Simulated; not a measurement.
The system is P.

```xyz
4
Lattice="1.6477 -5.4650 0.0000 1.6477 5.4650 0.0000 0.0000 0.0000 4.5436" Properties=species:S:1:pos:R:3 pbc="T T T"
P     1.7086   -4.5196    2.6962
P     1.7090    4.4772    1.8698
P     1.7345   -1.0207    0.3934
P     1.5750    1.1337    4.2029
```

This isn't the form of P at room conditions, which is orthorhombic.

The cell isn't the ideal one: atoms moved at random.

| Item | Value |
| --- | --- |
| Program | unnamed code |
| Task | relaxation of the atoms |
| Functional | r2SCAN |
| Dispersion | D3(BJ) |
| Potentials or basis | all-electron LAPW, scalar-relativistic |
| Basis error allowed | 0.001 eV/atom |
| k mesh | 6 × 6 × 4 |
| Occupations | fermi-dirac, width 0.01 eV |
| Spin | no spin polarisation |

At the start: volume 20.46 Å³/atom.

Problem. Where does the relaxation end?

Solution. Over 4 steps the energy falls by 79.3 meV/atom; space group Cmce (No. 64, to 0.05 Å).

Step by step:
```tsv
step	energy change (eV)	largest force (eV/Å)
1	0.0000	2.5540
2	-0.1053	1.2023
3	-0.3164	0.0868
4	-0.3172	0.0146
```

Final structure:
```
CELL_PARAMETERS angstrom
1.64774 -5.46504 0.00000
1.64774 5.46504 0.00000
0.00000 0.00000 4.54364
ATOMIC_POSITIONS crystal
P 0.91273 0.10795 0.59202
P 0.10507 0.91556 0.41624
P 0.60470 0.41593 0.09186
P 0.41235 0.60834 0.91640
```

Caveat: the dispersion damping was fitted for another functional or another form of the correction.

Time and hardware: a run of the r2SCAN+D3(BJ) relaxation behind this (4 atoms in its input) needed 2.9 min on 2 threads of Arm Neoverse V1, with a peak memory of 0.62 GiB. The command was `dft run input.yaml --threads 2 --pin off --max-ram 5120MiB --backend cpu --events-out ev --progress --plain --runs-dir out`. The host was shared with other jobs. The program was a development build.
